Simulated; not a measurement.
# LiPd: do energies and stresses tell the same story?

Method: DFT r2SCAN, scalar-relativistic, plane waves, PAW.

Settings: cutoff 500 eV, Γ-centred mesh 18×18×10 on the computed 2-atom cell, Gaussian smearing of 0.10 eV; no spin polarisation.

Relaxed cell: P-6m2, a = 2.773 Å, b = 2.773 Å, c = 4.123 Å, α = 90.00°, β = 90.00°, γ = 120.00°, 2 atoms in the primitive cell. Whether it is the stable form of this composition wasn't checked.

Energies at zero smearing and pressures from the stress tensor, at volumes with shape and atoms relaxed:
| V (Å³/atom) | E − E(first) (meV/atom) | P (GPa) |
| --- | --- | --- |
| 12.900 | 0.00 | 5.99 |
| 13.312 | -11.09 | 2.76 |
| 13.724 | -14.48 | -0.01 |
| 14.136 | -11.36 | -2.36 |
| 14.547 | -2.69 | -4.34 |

Question: Check P = −dE/dV between neighbouring volumes, and get the bulk modulus from the pressures alone.

Answer: With 1 eV/Å³ = 160.2 GPa:
```tsv
middle V (Å³/atom)	−ΔE/ΔV (GPa)	mean P (GPa)
13.106	4.315	4.379
13.518	1.321	1.376
13.930	-1.217	-1.187
14.341	-3.371	-3.353
```

The two differ by 0.06 GPa at most. The mean of two end pressures misses the average over a step by about ΔV² P″/12, up to 0.04 GPa here; with that taken off 0.02 GPa remains. Around V = 13.724 Å³/atom, the two neighbours give B = −V ΔP/ΔV = 13.724 × 5.13 / 0.823 = 85.4 GPa, against B0 = 84.5 GPa from the Birch–Murnaghan fit of the energies.

Cost: 6 runs of about 4.5 core-minutes in all, on Intel Xeon Platinum 8488C (Sapphire Rapids) (shared hosts).